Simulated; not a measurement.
Method: DFT PBE, scalar-relativistic, plane waves, PAW. Settings: cutoff 420 eV, Γ-centred meshes spaced at most about 0.3 Å⁻¹, and about 0.25 Å⁻¹ or finer for metals (2π included), Gaussian smearing. No spin polarisation.

All energies are static (0 K, no zero-point motion).

Compare these two cells of ScTaN2, each relaxed at this level.

A. Space group I4_1/amd (No. 141), tetragonal, a = 4.424 Å, c = 8.894 Å. Sc is surrounded by 6 N at 2.21 Å, 8 Ta at 3.13–3.14 Å and 4 Sc at 3.14 Å; Ta has 6 N at 2.21–2.23 Å, 8 Sc at 3.13–3.14 Å and 4 Ta at 3.14 Å; N is surrounded by 3 Sc at 2.21 Å and 3 Ta at 2.21–2.23 Å.

B. Space group P4/mmm (No. 123), tetragonal, a = 3.143 Å, c = 4.406 Å. Sc has 6 N at 2.20–2.22 Å, 8 Ta at 3.13 Å and 4 Sc at 3.14 Å; Ta is surrounded by 6 N at 2.20–2.22 Å, 8 Sc at 3.13 Å and 4 Ta at 3.14 Å; N on its first site is surrounded by 2 Ta at 2.20 Å and 4 Sc at 2.22 Å; around N on its second site lie 2 Sc at 2.20 Å and 4 Ta at 2.22 Å.

Question: Which is lower in energy, and by how much?

Answer: A is lower, by 25 meV/atom. A has Sc and Ta ordered on rock salt sites, space group I4_1/amd (No. 141), 10.9 Å³/atom and no gap on its mesh; B has Sc and Ta ordered on rock salt sites, space group P4/mmm (No. 123), 10.9 Å³/atom and no gap. Both come from invented guesses. The lowest form computed isn't among them: it has space group P6_3/mmc (No. 194), 10.8 Å³/atom, is reached from a Materials Project cell and lies 138 meV/atom below the best shown.

For metals, differences of a few meV/atom aren't resolved. These runs have no spin–orbit coupling, which can matter for Ta. Cells relaxed within their symmetry can be saddle points. Some candidate types were left out of the draw beforehand, so a known form may be missing.
